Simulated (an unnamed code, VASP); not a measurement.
Given: the input of a run of the unnamed code on Ta.

input.yaml

```yaml
crystal:
  lattice:
    - [-1.65128, 1.65128, 1.65128]
    - [1.65128, -1.65128, 1.65128]
    - [1.65128, 1.65128, -1.65128]
  atoms:
    - { symbol: Ta, position: [0.0, 0.0, 0.0] }
hamiltonian:
  xc: pbe
  pseudopotentials: { kind: paw }
kpoints:
  mp_grid: { grid: [11, 11, 11] }
scf:
  occupations: { method: gaussian, width: 0.02 }
output:
  forces: true
  stress: true
  eigenvalues: true
```

Potentials or basis: unnamed-code PAW.

The run is started by

```console
$ dft run input.yaml --threads 2 --pin off --max-ram 5632MiB --backend cpu --events-out ev --progress --plain --runs-dir out
```

Problem. Translate it to VASP 6.6.1. Potentials there: VASP PAW PBE potentials, release 64 (Ta).

Solution. As run (the cutoff follows the program's own potentials):

Contents of run.py:

```python
from ase.calculators.vasp import Vasp
from ase.dft.bandgap import bandgap
from ase.spacegroup import crystal

atoms = crystal(
    ['Ta'],
    basis=[[0.0, 0.0, 0.0]],
    spacegroup=229,
    setting=1,
    cellpar=[3.30256, 3.30256, 3.30256, 90.0, 90.0, 90.0],
    primitive_cell=True,
)
calc = Vasp(
    directory='calc',
    xc='pbe',
    pp='PBE',
    setups='minimal',
    prec='Accurate',
    encut=500,
    ediff=1e-07,
    ismear=0,
    sigma=0.02,
    lreal=False,
    lasph=True,
    nelm=60,
    algo='Normal',
    isif=2,
    lwave=False,
    lcharg=True,
    lelf=True,
    lvhar=True,
    kpts=[11, 11, 11],
    gamma=True,
    nbands=8,
)
atoms.calc = calc

print('energy (eV):', atoms.get_potential_energy())
print('free energy (eV):', atoms.get_potential_energy(force_consistent=True))
print('forces (eV/A):')
print(atoms.get_forces())
print('stress (eV/A^3, Voigt):', atoms.get_stress())
print('Fermi level (eV):', calc.get_fermi_level())
gap, top, bottom = bandgap(calc)
print('band gap (eV):', gap, 'from (spin, k, band)', top, 'to', bottom)
```

Potentials or basis: VASP PAW PBE potentials, release 64 (Ta).

The run is started by

```bash
$ python run.py
```

Both were run:

|  | VASP | unnamed code | unnamed code less VASP |
| --- | --- | --- | --- |
| gap on the k mesh at the Fermi level (eV) | none | none | - |
| pressure (GPa) | 0.2 | 2.1 | +1.89 |

A gap of «none» marks a metal or a gap that the smearing closes. The two sets of potentials don't hold the same shells in valence.

Spin-orbit coupling is left out, which matters for the levels of Ta.

Cost of the runs:

- unnamed code: 0.65 s of wall time on 2 threads of an Intel Xeon at 2.7 GHz, started by `dft run input.yaml --threads 2 --pin off --max-ram 5632MiB --backend cpu --events-out ev --progress --plain --runs-dir out`.

Each time is that of a single run on a shared host, so it is rough. A time includes anything else that the run computed. The unnamed code was a development build.
